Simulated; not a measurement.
## ThS, space group Fm-3m: a check of PAW against all-electron LAPW

Computed with an electronic-structure code through its Python package.

Script `ths_paw_lapw.py`:
```python
# -*- coding: utf-8 -*-
import dft as az
import numpy as np
from pymatgen.core import Lattice, Structure
from pymatgen.io.ase import AseAtomsAdaptor


def count_gap(report):
    # lowest empty less highest filled band, counting bands; zero where they overlap
    return max(report.get("gap_by_band_count_ev") or 0.0, 0.0)


def main():
    pmg_structure = Structure(
        Lattice([[0.0, 2.841, 2.841], [2.841, 0.0, 2.841], [2.841, 2.841, 0.0]]),
        ["Th", "S"],
        [
            [0.0, 0.0, 0.0],
            [0.5, 0.5, 0.5],
        ],
    )
    xtal = az.Crystal.from_ase(AseAtomsAdaptor.get_atoms(pmg_structure))

    calculation = xtal.calculation()
    calculation = calculation.functional("pbesol").kpoints(10)
    calculation = calculation.occupations("fermi_dirac", width=0.1)
    calculation = calculation.stress().forces()
    calculation = calculation.band_table()
    variants = {
        "PAW": calculation.pseudopotentials("paw"),
        "LAPW": calculation.pseudopotentials("all_electron", lapw=True),
    }
    rows = []
    for label, variant in variants.items():
        data = variant.run(threads=1, pin="off").report
        levels = np.array(data["eigenvalues_ev"][0]) - data["fermi_energy_ev"]
        print(label, "levels at the first k-point near E_F:", np.round(levels[np.abs(levels) < 5], 3))
        rows.append((label, data["n_electrons"], np.trace(data["stress_gpa"]) / 3, count_gap(data)))
    lines = [",".join(["treatment", "electrons in bands", "P GPa", "gap by band count eV"])] + [",".join(f"{v:.4f}" if isinstance(v, float) else str(v) for v in row) for row in rows]
    print("\n".join(lines))
    with open("paw_lapw.csv", "w") as handle:
        handle.write("\n".join(lines) + "\n")


if __name__ == "__main__":
    main()
```

Output of `python ths_paw_lapw.py`:
```text
DeckWarning: basis.ecutwfc = 420 eV, auto-derived from the records' recommended cutoffs: set by Th (normal level)
PAW levels at the first k-point near E_F: [-4.112 -4.112 -4.112 -0.559 -0.559 -0.559  0.669  0.669  0.723  0.728
  2.598  2.598]
LAPW levels at the first k-point near E_F: [-4.113 -4.113 -4.113 -0.56  -0.56  -0.56   0.668  0.668  0.72   0.73
  2.603  2.603  2.603  3.589]
treatment,electrons in bands,P GPa,gap by band count eV
PAW,18.0000,-1.8500,0.0000
LAPW,44.0000,-1.7894,0.0000
```
(Warnings from the package without file and line.)

PAW gives -1.850 GPa and LAPW -1.789 GPa, 0.06 GPa apart. They took 1.9 and 13.4 s of processor time.

Reading the output:
- The computed bands are complete only to about 2.6 eV above the Fermi level.
- A gap by band count of zero or less means overlapping bands, a metal.
- The structure is a deposited one; some such entries were measured under pressure or heat, so a shift against it needn't be the functional's error alone.
- Gaps and levels are Kohn-Sham values on a finite set of k-points, without spin-orbit coupling.
- Pressure is positive in compression; the treatments may keep other shells as core, so totals and counts of electrons can differ.
- Finished in 16 s on 1 thread of Arm Neoverse V2, on a shared host, peak memory 0.57 GiB.
